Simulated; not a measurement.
**How far is PAW off for CdCl₂?**

```
Cd Cl
1.0
     1.94600    1.12352    5.81921
    -1.94600    1.12352    5.81921
     0.00000   -2.24704    5.81921
Cd Cl
1 2
Direct
  0.00000 0.00000 0.00000
  0.75000 0.75000 0.75000
  0.25000 0.25000 0.25000
```

Atoms are numbered in the order listed.

Conventional cell: a = 3.892 Å, b = 3.892 Å, c = 17.458 Å, α = 90.00°, β = 90.00°, γ = 120.00°. Cd (atom 1) has 6 Cl at 2.68 Å as nearest neighbours. Around Cl (atom 2) lie 3 Cd at 2.68 Å.

The cell comes from COD entry 1011332, which wasn't checked; take it as a given geometry. It is an old determination, and later ones may differ. The listed cell was then made from it by scaling, straining or moving an atom.

All numbers are computed: DFT, PBEsol, PAW with the program's default frozen-core files, scalar-relativistic; DFT, PBEsol, all-electron PAW with datasets made for the crystal, scalar-relativistic; DFT, PBEsol, all-electron LAPW, scalar-relativistic.

For PAW: a Γ-centred 8×8×8 k mesh, Fermi–Dirac smearing of 0.02 eV, cutoff 420 eV, no spin polarisation; the PAW files were made with PBE, and the program remakes their frozen cores for this functional. The crystal-made all-electron datasets (AE datasets) take a cutoff of 260 eV at this cell. LAPW targets a basis error of 1 meV/atom. The runs share mesh, smearing and spin set-up. Plane-wave (PAW) pressures include the program's estimate of the Pulay term.

Stress and pressure are positive in compression.

The change that made this cell: equal xx and yy strain of +1 %.

No spin–orbit coupling: at heavy atoms the gradients can be off by tens of per cent for that reason.

```
                                               quantity     PAW  AE datasets    LAPW
                                         pressure (GPa)   -2.34        -2.33   -2.33
                                        stress xx (GPa)   -2.59        -2.58   -2.58
                                        stress zz (GPa)   -1.85        -1.84   -1.84
                                 force on Cl2, z (eV/Å)  -0.424       -0.422  -0.422
                                          band gap (eV)   3.164        3.167   3.167
largest principal field gradient Vzz at Cd1 (10²¹ V/m²)    1.95         1.97       –
largest principal field gradient Vzz at Cl2 (10²¹ V/m²)   -3.06        -3.04       –
```

PAW's pressure differs from the LAPW value by about 0.01 GPa or less.

Run times: 3 timed runs behind this (inputs of 3 atoms) took 8.9 to 41 s of wall time each, on one thread of Arm Neoverse V1. Launch command: `dft run input.yaml --threads 1 --pin off --max-ram 4096MiB --backend cpu --events-out ev --progress --plain --runs-dir out`. The hosts were shared, so the times are rough. The program was a development build.
